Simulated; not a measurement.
PdCl₂ (P2_1/c) from a database structure, relaxed with r2SCAN+rVV10, was run under altered settings. All numbers are computed, without spin polarisation but where a row says otherwise.

```
CELL_PARAMETERS angstrom
5.51378 0.00000 -0.02197
0.00000 3.83587 0.00000
-1.93348 0.00000 6.15821
ATOMIC_POSITIONS crystal
Pd 0.00000 0.00000 0.50000
Pd 0.00000 0.50000 0.00000
Cl 0.25755 0.24273 0.31443
Cl 0.74245 0.74273 0.18557
Cl 0.74245 0.75727 0.68557
Cl 0.25755 0.25727 0.81443
```

The base run's other keys:
```yaml
kpoints:
  mp_grid: { grid: [2, 4, 2] }
hamiltonian:
  xc: hse06
scf:
  occupations: { method: fixed }
  n_extra_bands: 5
```

It takes 22 iterations with 2577 plane waves at 420 eV and 12 k points, and leaves a mean stress of +1.08 GPa. The gap over this mesh is 2.241 eV. It ran on 4 threads of Arm Neoverse N1, on a shared host.

Outcomes, with energy and stress as changes against the base:

| setting | outcome | ΔF (meV/atom) | Δ mean stress (GPa) | gap on the mesh (eV) | iterations | wall time |
| --- | --- | --- | --- | --- | --- | --- |
| PBE hybrid, exx coeff 0.2, unscreened | converged | – | +0.3 | 2.508 | 19 | 34 s |
| kpoints.mp_grid.grid: [5, 5, 5] | cut off | – | – | – | 21 | 2.7 min |

A dash marks a value that wasn't obtained or can't be compared. «Cut off» means the job's short time limit, which needn't be the setting's fault. Stress is positive in compression. The base took 41 s. The base's mesh is coarse for a hybrid, so its own values aren't converged.

- PBE hybrid, exx coeff 0.2, unscreened. That is 20 % exact exchange, at all ranges, against HSE06's 25 % screened at 0.208 1/Å. The mean stress moves by +0.3 GPa and the gap on the mesh by +0.268 eV (to 2.508). Totals of different functionals aren't comparable.
- kpoints.mp_grid.grid: [5, 5, 5]. The run had no result when its short time limit came, after 21 iterations (the base needs 22).

Spin-orbit coupling is left out.

The program warns that its thresholds are loose for a hybrid's stress.

The meshes of the hybrids are coarse, so their gaps aren't converged to the digits shown.
